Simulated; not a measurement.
TePd: single point with PBE0

TePd:

```xyz
4
Lattice="4.1521 0.0000 0.0000 -2.0760 3.5958 0.0000 0.0000 0.0000 5.6719" Properties=species:S:1:pos:R:3 pbc="T T T"
Te    2.0761    1.1986    4.2539
Te    0.0000    2.3972    1.4180
Pd    0.0000    0.0000    2.8359
Pd    0.0000    0.0000    0.0000
```

```json
{"Program": "unnamed code", "Task": "single point", "Functional": "PBE0", "Potentials or basis": "built-in PAW", "Cutoff": "420 eV (not typed: the program's choice for these potentials)", "k mesh": "6 × 6 × 4", "Occupations": "fermi-dirac, width 0.05 eV", "Spin": "no spin polarisation"}
```

```yaml
Pressure: 0.8 GPa
Band_gap_on_the_k_mesh: none (metal or under the smearing width)
```

Stress tensor (GPa, compression positive):
```
0.68 0.00 0.00
0.00 0.68 0.00
0.00 0.00 1.06
```

Levels at points of the mesh, in eV from the Fermi level:
| k point | band 31 | band 32 | band 33 | band 34 | band 35 | band 36 | band 37 | band 38 |
| --- | --- | --- | --- | --- | --- | --- | --- | --- |
| (0.00, 0.00, 0.00) | -1.54 | -1.54 | -1.15 | 0.87 | 2.36 | 2.36 | 3.15 | 4.52 |
| (0.00, 0.00, -0.50) | -2.48 | -2.48 | 1.16 | 1.16 | 1.16 | 1.16 | 5.44 | 5.44 |
| (0.00, -0.50, 0.00) | -3.58 | -3.37 | -3.32 | -2.15 | 1.25 | 2.98 | 4.84 | 4.97 |
| (0.00, -0.50, -0.50) | -3.87 | -3.87 | -0.79 | -0.79 | 0.78 | 0.78 | 4.43 | 4.43 |

Wall time 41 s on 1 × NVIDIA H100 80GB HBM3 with 2 threads of AMD EPYC 7R13 Processor (Zen 3), on a shared host, peak memory 3.3 GiB.

Caveat: the PAW data sets come from PBE, with cores solved anew for the run's functional, which leaves a small shift of forces and pressure; the thresholds are loose for stress. Spin-orbit coupling is left out, which matters for the levels of Te.
